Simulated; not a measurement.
ZnCdSe2 (P3m1) from a database structure was relaxed with 3 functionals, cell and atoms free, the symmetry of the start kept (meshes: PBE 6×6×4, r2SCAN 6×6×4, PBEsol 6×6×4). No spin polarisation and no zero-point or thermal motion.

The PBE result:
```
CELL_PARAMETERS angstrom
4.20450 0.00000 0.00000
-2.10225 3.64121 0.00000
0.00000 0.00000 6.94558
ATOMIC_POSITIONS crystal
Zn 0.00000 0.00000 0.00049
Cd 0.66667 0.33333 0.49448
Se 0.66667 0.33333 0.10960
Se 0.00000 0.00000 0.64344
```

It is trigonal, P3m1 (No. 156); conventional cell a = 4.205 Å, c = 6.946 Å, 26.58 Å³ an atom. Zn is surrounded by 4 Se at 2.48–2.54 Å; Cd is surrounded by 4 Se at 2.64–2.67 Å; Se is surrounded by 3 Zn at 2.54 Å and 1 Cd at 2.67 Å; Se is surrounded by 1 Zn at 2.48 Å and 3 Cd at 2.64 Å.

Problem. Order the functionals by the relaxed volume, smallest first.
A. PBEsol
B. r2SCAN
C. PBE

Solution. A (25.16 Å³/atom), B (25.72 Å³/atom), C (26.58 Å³/atom).

Problem. What lattice does PBEsol give?

Solution. a = 4.126 Å, c = 6.827 Å; the volume differs by -5.3 % from PBE's. Zn is surrounded by 4 Se at 2.44–2.49 Å; Cd is surrounded by 4 Se at 2.59–2.62 Å; Se is surrounded by 3 Zn at 2.49 Å and 1 Cd at 2.62 Å (further sites aren't listed).

Problem. What lattice does r2SCAN give?

Solution. a = 4.154 Å, c = 6.882 Å; the volume differs by -3.3 % from PBE's. Zn is surrounded by 4 Se at 2.45–2.51 Å; Cd is surrounded by 4 Se at 2.61–2.65 Å; Se is surrounded by 3 Zn at 2.51 Å and 1 Cd at 2.65 Å (further sites aren't listed).

Problem. Held at the r2SCAN cell, what mean stress does PBE find, and does its sign point to its own minimum?

Solution. Yes. PBE +1.74 GPa, and its relaxed volume is +3.4 % from r2SCAN's. Compression counts positive, so a positive stress asks for a larger cell.

Wall time of the runs with 4 atoms in the input: PBE relaxation, 18 s; PBEsol relaxation, 19 s; PBE band structure, 22 s; r2SCAN relaxation, 56 s. They ran on 2 threads of Arm Neoverse V2. Launch command: `dft run input.yaml --threads 2 --pin off --max-ram 2211MiB --backend cpu --events-out ev --progress --plain --runs-dir out`. The times give a sense of scale, and aren't a controlled comparison. The hosts were shared, and the program was a development build.
